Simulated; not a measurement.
## MgTl under pressure: fit and missing row

MgTl, Pm-3m, a = 3.635 Å. The structure is a COD entry; whether it is the stable form wasn't checked. The program: r2SCAN, PAW, 500 eV, Γ-centred 12×12×12 mesh on 2 atoms, Gaussian smearing 0.10 eV; no spin polarisation. Cell and atoms are relaxed at each pressure, and no other structure is tried, so the rows at high pressure may lie past a change of phase.

| V (Å³/atom) | P (GPa) |
| --- | --- |
| ? | 59.96 |
| 17.134 | 30.03 |
| 19.227 | 15.00 |
| 20.788 | 8.02 |
| 22.520 | 2.99 |
| 24.015 | 0.04 |
| 26.398 | -2.92 |

**Question.** Take V0 = 24.015 Å³/atom, count pressures from its P0 = 0.04 GPa, fit the third-order Birch–Murnaghan form to the other rows, and predict the missing volume.

**Answer.** With the Eulerian strain f = ½[(V0/V)^(2/3) − 1] and y = (P − P0)/[3f(1 + 2f)^(5/2)], the form is the line y = B0 + 1.5 B0 (B0′ − 4) f. Rows (f, y): 0.12621, 45.1; 0.07990, 43.1; 0.05049, 41.4; 0.02189, 40.4; -0.03056, 37.8. Means f = 0.04959, y = 41.560; Σ(Δf)² = 0.01398, ΣΔfΔy = 0.6513; the slope is their ratio. y = 39.25 + 46.58 f GPa, so B0 = 39.2 GPa and B0′ = 4 + 2 × (46.58)/(3 × 39.25) = 4.79. P = 59.96 GPa is met at f = 0.18764 (y = 47.99), so V = V0 (1 + 2f)^(−3/2) = 14.890 Å³/atom. The run gave 14.884 Å³/atom, so the fit is 0.006 Å³/atom too high, within twice the rms miss on the fitted rows (0.006 Å³/atom). The form still works here, 91 % of the fitted range beyond its end.

The mesh isn't the same in all rows (12×12×12, 14×14×14). Spin–orbit coupling is left out, which can shift energies with elements as heavy as these.

Cost: 7 of the runs behind this (inputs of 2 atoms) needed 14 to 33 s of wall time each (median 24 s), on one thread of Arm Neoverse V1 or Arm Neoverse V2. Among them: r2SCAN cell relaxation, 20 s. Launch command: `dft run input.yaml --threads 1 --pin off --max-ram 2560MiB --backend cpu --events-out ev --progress --plain --runs-dir out`. The hosts were shared, and the program was a development build.
